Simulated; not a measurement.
Crystal: YbNi2.

```
Yb Ni
1.0
     0.00000    3.54950    3.54950
     3.54950    0.00000    3.54950
     3.54950    3.54950    0.00000
Yb Ni
2 4
Direct
  0.75000 0.75000 0.75000
  0.50000 0.50000 0.50000
  0.12500 0.62500 0.12500
  0.12500 0.12500 0.62500
  0.62500 0.12500 0.12500
  0.12500 0.12500 0.12500
```

* Program: an electronic-structure code
* Task: relaxation of cell and atoms
* Functional: RPBE
* Potentials or basis: built-in PAW
* Cutoff: 420 eV (not typed: the program's choice for these potentials)
* k mesh: 7 × 7 × 7
* Occupations: fermi-dirac, width 0.05 eV
* Spin: collinear spin, ferromagnetic start
* Starting moments: [1.0, 1.0, 1.0, 1.0, 1.0, 1.0] μB

At the start: volume 14.91 Å³/atom.

How do energy, volume and symmetry change on relaxing?

It ends after 5 steps and the volume is 15.78 Å³/atom (+5.9 %); space group Fd-3m (No. 227, to 0.05 Å); moment 0.58 μB per cell.

The path:
```csv
step,energy change (eV),largest force (eV/Å),volume (Å³)
1,0.0000,0.0000,89.44
2,-0.0925,0.0000,94.04
3,-0.0937,0.0000,94.64
4,-0.0937,0.0000,94.70
5,-0.0950,0.0000,94.70
```

Final structure:
```cif
data_structure
_symmetry_space_group_name_H-M 'P 1'
_symmetry_Int_Tables_number 1
_cell_length_a 5.1163
_cell_length_b 5.1163
_cell_length_c 5.1163
_cell_angle_alpha 60.000
_cell_angle_beta 60.000
_cell_angle_gamma 60.000
_cell_volume 94.70
loop_
_atom_site_label
_atom_site_type_symbol
_atom_site_fract_x
_atom_site_fract_y
_atom_site_fract_z
_atom_site_occupancy
Yb1 Yb 0.75000 0.75000 0.75000 1
Yb2 Yb 0.50000 0.50000 0.50000 1
Ni1 Ni 0.12500 0.62500 0.12500 1
Ni2 Ni 0.12500 0.12500 0.62500 1
Ni3 Ni 0.62500 0.12500 0.12500 1
Ni4 Ni 0.12500 0.12500 0.12500 1
```

Caveat: the plane-wave basis is chosen anew once the cell has moved, so the energies of steps on either side of that aren't comparable; without U or exact exchange the f levels are misplaced, which can close gaps and shift moments and volumes; the PAW data sets come from PBE, with cores solved anew for the run's functional, which leaves a small shift of forces and pressure; the starting moments weren't kept.

The RPBE cell relaxation behind this (6 atoms in its input) took 3.2 min of wall time on 2 threads of Intel Xeon at 2.5 GHz (Skylake/Cascade Lake), with a peak memory of 0.62 GiB. The command was `dft run input.yaml --threads 2 --pin off --max-ram 5632MiB --backend cpu --events-out ev --progress --plain --runs-dir out`. The host was shared, and the program was a development build.
